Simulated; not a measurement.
**Kick test of a cell of InP**

It was relaxed at this level from a cell as deposited in COD.

Level of theory: DFT PBE, scalar-relativistic, plane waves, PAW. Settings: cutoff 420 eV, Γ-centred mesh 18×18×18 on the computed 2-atom cell, Gaussian smearing of 0.10 eV; no spin polarisation.

The cell below (2 atoms, space group Fm-3m (No. 225)) is relaxed within its symmetry.

```cif
data_structure
_symmetry_space_group_name_H-M 'P 1'
_symmetry_Int_Tables_number 1
_cell_length_a 3.9174
_cell_length_b 3.9174
_cell_length_c 3.9174
_cell_angle_alpha 60.000
_cell_angle_beta 60.000
_cell_angle_gamma 60.000
_cell_volume 42.51
loop_
_atom_site_label
_atom_site_type_symbol
_atom_site_fract_x
_atom_site_fract_y
_atom_site_fract_z
_atom_site_occupancy
In1 In 0.00000 0.00000 0.00000 1
P1 P 0.50000 0.50000 0.50000 1
```

For the test a repeat of it with 4 atoms (edges 3.92, 3.92, 6.79 Å) was strained at random (σ = 1.5 % a component), the atoms were moved at random (σ = 0.05 Å), and all was relaxed again on a coarse 6×6×6 mesh (in the run’s order of axes) with 0.20 eV smearing, with no symmetry imposed.

**Question.** What happens?

**Answer.** It returns, within 1 meV/atom of the unmoved cell on that mesh and with the same symmetry when read at 0.1 Å (R-3m at 0.01 Å, so small strains and shifts remain). No instability shows in this cell; modes of other wave vectors, which need another repeat, aren't tested. Another cell of InP relaxed alike, in F-43m (a cell as deposited in COD), lies 247 meV/atom lower, so this cell isn't the stable form at this level.

Wall times, where recorded: PBE single point (4 atoms), 3.5 s; PBE cell relaxation (3 runs, 2 to 4 atoms), 6.3 to 82 s each. They ran on one thread of AMD EPYC 7R43 (Zen 3). Launch command: `dft run input.yaml --threads 1 --pin off --max-ram 2560MiB --backend cpu --events-out ev --progress --plain --runs-dir out`. The times give a sense of scale, and aren't a controlled comparison. The hosts were shared, and the program was a development build.
